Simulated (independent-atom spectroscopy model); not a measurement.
## Neutron scattering length density of CaCuO₂

Material: CaCuO₂, density 4.618 g/cm³ (from a cell in the Crystallography Open Database). Computed from tabulated neutron scattering lengths and cross sections; absorption goes as the wavelength, and magnetic scattering is left out.

Wavelength 1.54 Å.

| Property | Result |
| --- | --- |
| Scattering length density | 4.93 × 10⁻⁶ Å⁻² |
| Critical q | 0.0157 Å⁻¹ |
| Absorption coefficient | 0.0739 cm⁻¹ |
| Incoherent coefficient | 0.0123 cm⁻¹ |
| N × coherent cross section (no crystal structure) | 0.384 cm⁻¹ |
| 1/e length, absorption and incoherent | 116 mm |
| X-ray scattering length density at Cu Kα (rₑNΣf₁, Henke) | 36.7 × 10⁻⁶ Å⁻² |
